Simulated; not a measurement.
# Coordination and ²³Na quadrupole coupling in Na₃PaF₈

Cell: a COD entry, its atoms then relaxed with PBE in this cell.

Space group I4/mmm (No. 139); a = 5.4930, c = 10.9700 Å.

| site | Wyckoff | site symmetry | x | y | z |
| --- | --- | --- | --- | --- | --- |
| Na1 | 4d | -4m2 | 0.0000 | 0.5000 | 0.2500 |
| Na3 | 2b | 4/mmm | 0.0000 | 0.0000 | 0.5000 |
| Pa | 2a | 4/mmm | 0.0000 | 0.0000 | 0.0000 |
| F | 16m | ..m | 0.2331 | 0.2331 | 0.1169 |

One atom of each set is listed; the run and its k-mesh use a cell of 12 atoms with edges of 6.72, 6.72, 6.72 Å.

The numbers come from a DFT calculation (PBE, plane waves and PAW, scalar-relativistic, 420 eV cutoff, Γ-centred 5×5×5 k-points, Fermi–Dirac smearing 0.02 eV).

Q(²³Na) = 104.0 mb.

Q: Order the Na environments from the weakest to the strongest quadrupole coupling.
A. Na1: 8 F at 2.43 Å
B. Na3: 8 F at 2.44 Å

A: A (0.292 MHz, η = 0.00), B (0.645 MHz, η = 0.00).

An axis of threefold or higher order runs through Na1 and Na3, so V_zz lies along it and η is zero. Like point charges on the first shell alone (each adding as 1/d³) would give the same order.

A run of the calculation behind this (12 atoms in its input) took 18 s (wall time) on one thread of Intel Xeon 6975P-C (Granite Rapids). The command was `dft run input.yaml --threads 1 --pin off --max-ram 3072MiB --backend cpu --events-out ev --progress --plain --runs-dir out`. The host was shared, so the time is rough. The program was a development build.
